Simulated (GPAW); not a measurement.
# Cu2Se (Berzelianite) in GPAW: convergence with k mesh

Crystal: Cu2Se (Berzelianite).

```
CELL_PARAMETERS angstrom
0.00000 2.92000 2.92000
2.92000 0.00000 2.92000
2.92000 2.92000 0.00000
ATOMIC_POSITIONS crystal
Se 0.00000 0.00000 0.00000
Cu 0.50000 0.50000 0.50000
Cu 0.75000 0.75000 0.75000
```

| Quantity | Value |
| --- | --- |
| Program | GPAW 26.7.0 |
| Task | convergence study |
| Functional | LDA |
| Potentials or basis | the program's PAW data sets (release 1.2.1) made for this functional |
| Cutoff | 600 eV |
| Basis | pw |
| k mesh | 2 × 2 × 2 |
| Occupations | fermi-dirac, width 0.05 eV |
| Spin | no spin polarisation |

These are the settings of the first run; the series varies k mesh, with any setting tied to it.

Hardware: 1 thread of AMD EPYC 9R14 (Zen 4) (shared host).

| k mesh | energy less the tightest run, at zero smearing (meV/atom) | pressure (GPa) | SCF cycles | CPU time (s) | peak memory (GiB) |
| --- | --- | --- | --- | --- | --- |
| 2 × 2 × 2 | 488.03 | -3.67 | 14 | 4.2 | 0.15 |
| 3 × 3 × 3 | 124.55 | -8.22 | 12 | 4.3 | 0.15 |
| 4 × 4 × 4 | 39.24 | -9.16 | 12 | 6.4 | 0.16 |
| 5 × 5 × 5 | 15.47 | -9.48 | 12 | 7.2 | 0.16 |
| 6 × 6 × 6 | 5.19 | -9.62 | 12 | 10 | 0.16 |
| 7 × 7 × 7 | 2.56 | -9.66 | 12 | 12 | 0.17 |
| 9 × 9 × 9 | 0.41 | -9.68 | 12 | 20 | 0.18 |
| 11 × 11 × 11 | 0.00 | -9.68 | 12 | 30 | 0.2 |

Against the tightest run, the energy stays within 1 meV/atom from 9 × 9 × 9 on; the pressure stays within 0.1 GPa from 6 × 6 × 6 on. Meshes of other sizes hit other points, so gaps and Fermi surfaces needn't settle smoothly. The tightest run that finished is the yardstick and may itself not be fully converged.

Caveat, for the tightest run too: with these Cu and Au data sets, volumes or pressures lay over 1.5 % or 2 GPa off other programs in two to four cells of ten; the run has no spin polarisation.
